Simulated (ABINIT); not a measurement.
Runs of ABINIT 10.8.3 (patched build) on WC. Symmetry: Fm-3m, No. 225, cubic system. The conventional cell has a = 4.385 Å, b = 4.385 Å, c = 4.385 Å, α = 90.00°, β = 90.00°, γ = 90.00°. Around W (site symmetry m-3m) lie 6 C at 2.19 Å. C (site symmetry m-3m) has 6 W at 2.19 Å as nearest neighbours. Measurements of this composition are mostly on another form, of space group No. 187.

| level | gap on the mesh (eV) | pressure (GPa) |
| --- | --- | --- |
| SCAN | none | (a) |
| PBEsol | none | (b) |
| r2SCAN | none | -3.1 |
| revPBE | none | 1.9 |
| PBE | none | -1.1 |

Alike in all rows: task single point; potentials or basis JTH PAW PBE v2.0; no spin polarisation; cell as given; k mesh 10 × 10 × 10; cutoff (eV) 626; smearing fermi-dirac 0.05 eV.

Task: Estimate the missing entries.

Result: (a) -8.1; (b) -9.5.

Caveats: the PAW data sets were made with another functional, which shifts forces and pressure a little (some runs).

A k mesh can miss the band edges, and the runs leave out spin-orbit coupling on W.

A gap of «none» marks a metal or a gap under the smearing width.

Wall time of the runs with 2 atoms in the input: PBE single point, 28 s; revPBE single point, 30 s; PBEsol single point, 36 s; SCAN single point, 77 s; r2SCAN single point, 90 s. They ran on one thread of Arm Neoverse V1. This isn't a like-for-like benchmark. The hosts were shared with other jobs, which can slow a run.
